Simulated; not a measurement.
Computed properties of Rb

```
Rb
1.0
    -2.37899    2.37899    8.48867
     2.37899   -2.37899    8.48867
     2.37899    2.37899   -8.48867
Rb
2
Cartesian
  2.3790 0.0000 4.2443
  0.0000 0.0000 8.4887
```

Atoms are numbered in the order listed.

Structure from Materials Project entry mp-639736 (possibly hypothetical), not relaxed further.

Level of theory: DFT, r2SCAN, all-electron LAPW, scalar-relativistic.

Sampling and basis: a Γ-centred 12×12×12 k mesh, Fermi–Dirac smearing of 0.03 eV, basis error target 0.5 meV/atom, no spin polarisation.

- Volume per atom: 648.4 bohr³
- Pressure at this cell: 0.04 GPa

Give the computed value. Density of states at the Fermi level (0.2 eV bin).

1.79 states/eV per cell.

Stress xx, yy, zz (compression positive): what does the calculation give?

-0.01, -0.01, 0.16 GPa.

Give the computed value. Band gap.

none: bands cross the Fermi level, a metal.

Time and hardware: the run behind this (2 atoms in its input) took 27 s on one thread (processor not recorded). The command was `dft run input.yaml --threads 1 --pin off --max-ram 2048MiB --backend cpu --events-out ev --progress --plain --runs-dir out`. The program was a development build.
